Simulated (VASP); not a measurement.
Runs of VASP 6.6.1 on LaCuSb2. It takes space group P4/nmm (No. 129, tetragonal). The conventional cell has a = 4.397 Å, b = 4.397 Å, c = 10.379 Å, α = 90.00°, β = 90.00°, γ = 90.00°. La (site symmetry 4mm) is surrounded by 8 Sb at 3.30 to 3.40 Å and 4 Cu at 3.41 Å. Cu (site symmetry -4m2) is surrounded by 4 Sb at 2.65 Å. Sb (site symmetry -4m2) has 4 Sb at 3.11 Å and 4 La at 3.40 Å as nearest neighbours. Sb (site symmetry 4mm) has 4 Cu at 2.65 Å as nearest neighbours. The cell is a database's computed one.

```tsv
task	level	potentials or basis	spin	cell	k mesh	cutoff (eV)	k mesh for the DOS	occupations for the DOS	pressure (GPa)	largest force (eV/Å)
relaxation of cell and atoms	PBEsol	VASP PAW PBE potentials, release 64 (La, Cu, Sb)	off	relaxed	8 × 8 × 4	600	-	-	0.0	0.01
band structure	PBE	VASP PAW PBE potentials, release 64 (La, Cu, Sb)	SOC, no magnetisation	P4/nmm, 24.04 Å³/atom	6 × 6 × 2	520	-	-	3.6	0.28
band structure	LDA	VASP PAW LDA potentials, release 64 (La, Cu, Sb)	off	P4/nmm, 24.04 Å³/atom	8 × 8 × 4	520	-	-	(a)	0.18
band structure	PBE	VASP PAW PBE potentials, release 64 (La, Cu, Sb)	off	P4/nmm, 24.04 Å³/atom	8 × 8 × 4	520	-	-	3.6	0.19
```

Alike in all rows: smearing methfessel-paxton 0.1 eV.

**Question.** Fill in the values left out.

**Answer.** (a) -1.9.

Caveats: the PAW data sets were made with another functional, which shifts forces and pressure a little (some runs).

Wall-clock times with 8 atoms in the input: LDA band structure, 10 min; PBE band structure, 11 min; PBEsol cell relaxation, 24 min; PBE band structure with spin-orbit coupling, 46 min. They ran on 2 MPI ranks of AMD EPYC 9R45 (Zen 5). Launch command of the longest: `mpirun -np 2 vasp_ncl > vasp.out`. The times give a sense of scale, and aren't a controlled comparison. The hosts were shared with other jobs.
